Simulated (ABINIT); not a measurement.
Crystal: SnS.

```
Sn S
1.0
     2.07400   -5.74000    0.00000
     2.07400    5.74000    0.00000
     0.00000    0.00000    4.17700
Sn S
2 2
Direct
  0.12000 0.88000 0.75000
  0.88000 0.12000 0.25000
  0.34900 0.65100 0.75000
  0.65100 0.34900 0.25000
```

Measurements of this composition are mostly on another form, of space group No. 62.

Base run:

* Program: ABINIT 10.8.3 (patched build)
* Functional: PBE
* Potentials or basis: JTH PAW PBE v2.0
* Cutoff: 544 eV
* k mesh: 6 × 6 × 6
* Occupations: fermi-dirac, width 0.05 eV
* Spin: no spin polarisation

Its results: band gap on the k mesh 0.66 eV, indirect (least direct gap 0.70 eV); largest force 0.416 eV/Å.

After a change of settings the same cell gave: band gap on the k mesh 0.81 eV, indirect (least direct gap 1.25 eV); largest force 0.443 eV/Å. Which change was it?
A. k mesh from 6 × 6 × 6 to 4 × 4 × 4
B. functional from PBE to PBEsol; k mesh from 6 × 6 × 6 to 3 × 3 × 3
C. functional from PBE to PBEsol
D. k mesh from 6 × 6 × 6 to 3 × 3 × 3

A.

Caveats: spin-orbit coupling is left out, which moves the levels of the heavy elements; the cell was measured hot, at 905 K.

Timing: 7 timed runs behind this (inputs of 4 atoms) took 28 s to 2.5 min of wall time each (median 63 s), on one thread of Arm Neoverse V1. Of these: PBE single point (3 runs), 28 s to 2.5 min each; PBEsol single point (3 runs), 32 s to 2.4 min each. Launch command: `abinit run.abi > log 2>&1`. This isn't a like-for-like benchmark. The hosts were shared with other jobs.
